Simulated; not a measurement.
**ScBi at several levels of theory**

One geometry, relaxed with PBE, and single points on it; plane waves with PAW potentials, scalar-relativistic unless the row names spin-orbit coupling. No spin polarisation. Meshes are on the primitive cell of 2 atoms. Gaps are the least over mesh and band path; pressure is positive in compression. Smearing is Gaussian, 0.10 eV.

```cif
data_structure
_symmetry_space_group_name_H-M 'Fm-3m'
_symmetry_Int_Tables_number 225
_cell_length_a 6.0316
_cell_length_b 6.0316
_cell_length_c 6.0316
_cell_angle_alpha 90.000
_cell_angle_beta 90.000
_cell_angle_gamma 90.000
_cell_volume 219.43
loop_
_atom_site_label
_atom_site_type_symbol
_atom_site_symmetry_multiplicity
_atom_site_Wyckoff_symbol
_atom_site_fract_x
_atom_site_fract_y
_atom_site_fract_z
_atom_site_occupancy
Sc1 Sc 4 b 0.50000 0.00000 0.00000 1
Bi1 Bi 4 a 0.00000 0.00000 0.00000 1
```

| level | cutoff (eV) | k mesh | gap (eV) | pressure (GPa) | rough cost with bands (core-min) |
| --- | --- | --- | --- | --- | --- |
| PBE | 420 | 12×12×12 | 0 | 0.0 | 0.6 |

**Question.** What do r2SCAN, PBE with spin-orbit coupling, LDA give on the same cell?

**Answer.**
```json
{"level": "r2SCAN", "cutoff (eV)": "500", "k mesh": "12×12×12", "gap (eV)": "0", "pressure (GPa)": "-0.7", "rough cost with bands (core-min)": "1.1"}
{"level": "PBE with spin-orbit coupling", "cutoff (eV)": "420", "k mesh": "12×12×12", "gap (eV)": "0", "pressure (GPa)": "-0.2", "rough cost with bands (core-min)": "1.3"}
{"level": "LDA", "cutoff (eV)": "420", "k mesh": "12×12×12", "gap (eV)": "0", "pressure (GPa)": "-4.7", "rough cost with bands (core-min)": "0.6"}
```

Spin-orbit coupling is left out except in a row that names it, which matters for the bands of heavy elements.

Hardware used for the timed runs behind this: one thread of Arm Neoverse N1. The hosts were shared with other jobs. The program was a development build.
